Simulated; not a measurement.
# ZnCdS2: course of a relaxation

Computed with DFT PBE, scalar-relativistic, plane waves, PAW. Run with 420 eV cutoff, 12×12×4 k-mesh, Gaussian smearing of 0.02 eV, no spin polarisation.

What was changed: shear of c along a, cell held, atoms relaxed: +4.0 %.

Command:

```bash
dft run input.yaml --threads 1 --pin off --max-ram 2560MiB --backend cpu --events-out ev --progress --plain --runs-dir out
```

Input:

```yaml
crystal:
  lattice:
    - [4.0061476406, 0.0, 0.0]
    - [-2.0030738203, 3.4694256281, 0.0]
    - [0.2649566206, 0.0, 6.6239155148]
  atoms:
    - { symbol: Zn, position: [0.0009017359, -4.52324e-05, 0.9999375757] }
    - { symbol: Cd, position: [0.3291341603, 0.6667472249, 0.5057680462] }
    - { symbol: S, position: [0.3364429097, 0.6665285625, 0.8914669544] }
    - { symbol: S, position: [0.0001878608, 0.0001027784, 0.3548274237] }
basis:
  ecutwfc: 420
kpoints:
  mp_grid: { grid: [12, 12, 4] }
hamiltonian:
  xc: pbe
scf:
  occupations: { method: gaussian, width: 0.02 }
output:
  forces: true
  stress: true
  eigenvalues: true
relax:
  adjacent_minimum: "off"
  f_tol: 0.008
  max_steps: 40
```

F is the free energy.

Steps:

```json
{"step": "1", "F − F(1) (eV)": "0.0000", "largest force component (eV/Å)": "0.088"}
{"step": "2", "F − F(1) (eV)": "-0.0008", "largest force component (eV/Å)": "0.034"}
{"step": "3", "F − F(1) (eV)": "-0.0010", "largest force component (eV/Å)": "0.012"}
{"step": "4", "F − F(1) (eV)": "-0.0010", "largest force component (eV/Å)": "0.001"}
```

Relaxed structure:

```xyz
4
Lattice="4.0061 0.0000 0.0000 -2.0031 3.4694 0.0000 0.2650 0.0000 6.6239" Properties=species:S:1:pos:R:3 pbc="T T T"
Zn    0.2704   -0.0008    6.6238
Cd    0.1014    2.3141    3.3511
S     0.2611    2.3109    5.9039
S     0.0961    0.0017    2.3502
```

The structure is triclinic, space group P1 (No. 1). The conventional cell has a = 4.006 Å, b = 4.006 Å, c = 6.629 Å, α = 88.85°, β = 87.71°, γ = 60.00°. Around Zn (site symmetry 1) lie 4 S at 2.35 to 2.43 Å. Cd (site symmetry 1) is surrounded by 4 S at 2.52 to 2.56 Å. S (site symmetry 1) is surrounded by 3 Zn at 2.42 to 2.43 Å and 1 Cd at 2.56 Å. S (site symmetry 1) has 1 Zn at 2.35 Å and 3 Cd at 2.52 Å as nearest neighbours.

The run converged. Time: 4.6 min on 1 thread of Arm Neoverse V1, with other jobs on the host, peak memory 0.8 GiB.